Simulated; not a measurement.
## TlF (Fm-3m) under several functionals

Plane-wave DFT with scalar-relativistic PAW potentials. The same structure was relaxed (cell and atoms, symmetry kept) in separate runs at each level. No spin polarisation.

How do the levels LDA, PBE, PBE+D3(BJ), r2SCAN compare?

| level | cutoff (eV) | k mesh | V (Å³/atom) | a (Å) | gap (eV) | B0 (GPa) |
| --- | --- | --- | --- | --- | --- | --- |
| LDA | 420 | 10×10×10 | 19.774 | 5.408 | 1.58 | 49 |
| r2SCAN | 500 | 8×8×8 | 21.558 | 5.566 | 2.38 | 39 |
| PBE | 420 | 8×8×8 | 23.002 | 5.688 | 2.25 | – |
| PBE+D3(BJ) | 420 | 8×8×8 | 23.447 | 5.724 | 2.31 | – |

The usual order of volumes, LDA < PBE, holds here (19.774, 23.002 Å³/atom). As a rule LDA overbinds; PBE's gradient term for exchange weakens bonds. Adding D3 to PBE changes the volume by +1.9 %. The term is attractive and as a rule pulls cells in, so this growth is unusual. C6 rises as the coordination number falls, which can push a cell outwards; that is the likely cause, but it wasn't traced. r2SCAN lies 6.3 % under PBE in volume. B0 goes from 48.6 to 39.0 GPa as the volume grows by 9.0 %; on one curve with B' = 5.1 the volume alone, B ∝ V^(−B'), would give 31.3 GPa, and the rest of the difference is the functional's own stiffness. Each gap belongs to its own cell, so it mixes the functional's effect with that of the volume; gaps are the least found on the k mesh or on a band path.

Spin-orbit coupling is left out, which matters for the bands of heavy elements. An atom lies near a switch of its D3 coefficient C6 between reference coordination numbers, so the dispersion energy changes steeply there and can make or shift the minimum.

Wall-clock times with 2 atoms in the input, where recorded: PBE+D3(BJ) cell relaxation, 6 s; LDA fixed-volume relaxation (4 runs), 12 to 13 s each; LDA cell relaxation, 13 s; r2SCAN fixed-volume relaxation (4 runs), 15 to 16 s each; PBE cell relaxation, 37 s; r2SCAN cell relaxation, 47 s. They ran on one thread of Arm Neoverse V1 or Arm Neoverse V2 (where recorded). The times give a sense of scale, and aren't a controlled comparison. Some hosts were shared with other jobs. The program was a development build.
